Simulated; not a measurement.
BAsO4: pressure against volume

BAsO4, I-4, a = 4.486 Å, c = 6.814 Å. The structure is a COD entry; whether it is the stable form wasn't checked. The program: r2SCAN, PAW, 500 eV, Γ-centred 8×8×8 mesh on 6 atoms, Gaussian smearing 0.02 eV; no spin polarisation. Shape and atoms are relaxed at each volume; pressure is positive in compression.

```
V (Å³/atom) P (GPa)
     10.739     3.77
     11.082        ?
     11.424     0.00
     11.767    -1.56
     12.110    -2.96
```

Problem. Take V0 = 11.424 Å³/atom, fit the third-order Birch–Murnaghan form to the other rows, and predict the missing pressure.

Solution. With the Eulerian strain f = ½[(V0/V)^(2/3) − 1] and y = P/[3f(1 + 2f)^(5/2)], the form is the line y = B0 + 1.5 B0 (B0′ − 4) f. Rows (f, y): 0.02104, 53.9; -0.00976, 56.0; -0.01907, 57.0. Means f = -0.002597, y = 55.633; Σ(Δf)² = 0.0008814, ΣΔfΔy = -0.06611; the slope is their ratio. y = 55.44 − 75.01 f GPa, so B0 = 55.4 GPa and B0′ = 4 + 2 × (-75.01)/(3 × 55.44) = 3.10. At V = 11.082, f = 0.01023, y = 54.67 and P = 1.77 GPa. The run gave 1.76 GPa, so the fit is 0.01 GPa too high, within twice the rms miss on the fitted rows (0.006 GPa).

Wall times with 6 atoms in the input, where recorded: r2SCAN cell relaxation, 2.4 min on one thread of Arm Neoverse V1; r2SCAN fixed-volume relaxation (4 runs), 2.7 to 3.4 min each on one thread of Intel Xeon Platinum 8259CL (Skylake/Cascade Lake). This isn't a like-for-like benchmark. The hosts were shared with other jobs. The program was a development build.
